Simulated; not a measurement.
# Li3ClO: zone-centre modes

Theory: DFT PBE, scalar-relativistic, plane waves, PAW. Cutoff 420 eV, Γ-centred 6×6×6 k-points, Gaussian smearing of 0.05 eV. No spin polarisation.

The undisturbed cell (relaxed at this level; it needn't be the usual structure):

```
Li Cl O
1.0
     3.88662    0.00000    0.00000
     0.00000    3.88662    0.00000
     0.00000    0.00000    3.88662
Li Cl O
3 1 1
Cartesian
  0.0000 1.9433 1.9433
  1.9433 0.0000 1.9433
  1.9433 1.9433 0.0000
  0.0000 0.0000 0.0000
  1.9433 1.9433 1.9433
```

Harmonic modes by finite displacements of 0.02 Å, without the LO–TO term.

Task: At this geometry, is the structure stable against these modes?

Result: Yes: no mode is imaginary beyond 10 cm⁻¹, and only the three translations lie near zero.

Task: List the wavenumbers in cm⁻¹.

Result: 0, 0, 0, 139, 139, 139, 217, 217, 217, 371, 371, 371, 523, 523, 523.

Cost: 1 run of about 0.23 core-minutes, on Arm Neoverse V1 (shared hosts).